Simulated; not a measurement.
# CsHgBr3: strain energy, fitted

CsHgBr3, Pm-3m, a = 5.534 Å. The structure is a COD entry; whether it is the stable form wasn't checked. The program: PBEsol, PAW, 420 eV, Γ-centred 6×6×6 mesh on 5 atoms, Gaussian smearing 0.10 eV; no spin polarisation. Series: uniaxial strain along c, with a, b and atoms relaxed; x is the strain in per cent. y is the free energy over the unstrained cell, V0 = 33.895 Å³/atom.

| x (%) | y (meV/atom) |
| --- | --- |
| -3.0 | 3.81 |
| -2.0 | 1.59 |
| -1.0 | 0.37 |
| 0.0 | 0.00 |
| 1.0 | ? |
| 2.0 | 1.37 |
| 3.0 | 2.96 |

Problem. Fit y = c2 x² + c3 x³ to the other rows, turn c2 into a modulus, and predict the missing energy.

Solution. Least squares on the rows shown. y = 0.3750 x² − 0.01557 x³. In eV per unit strain² c2 is 3.750; this is Young's modulus along the axis (E = ½ Y V0 ε²): 2 × 3.750 × 160.2 / (33.895) = 35 GPa. At x = 1.0 the fit asked for gives 0.36 meV/atom. The run gave 0.36 meV/atom, the same to the digits shown.

Spin–orbit coupling is left out, which can shift energies with elements as heavy as these.

Symmetry holds off the tilts and polar distortions that many cubic perovskites undergo.

Wall-clock times with 5 atoms in the input, where recorded: PBEsol single point, 6.3 s on one thread of Arm Neoverse V1; PBEsol cell relaxation (6 runs), 19 to 26 s each on one thread of Intel Xeon 6975P-C (Granite Rapids). The times give a sense of scale, and aren't a controlled comparison. The hosts were shared, so the times are rough. The program was a development build.
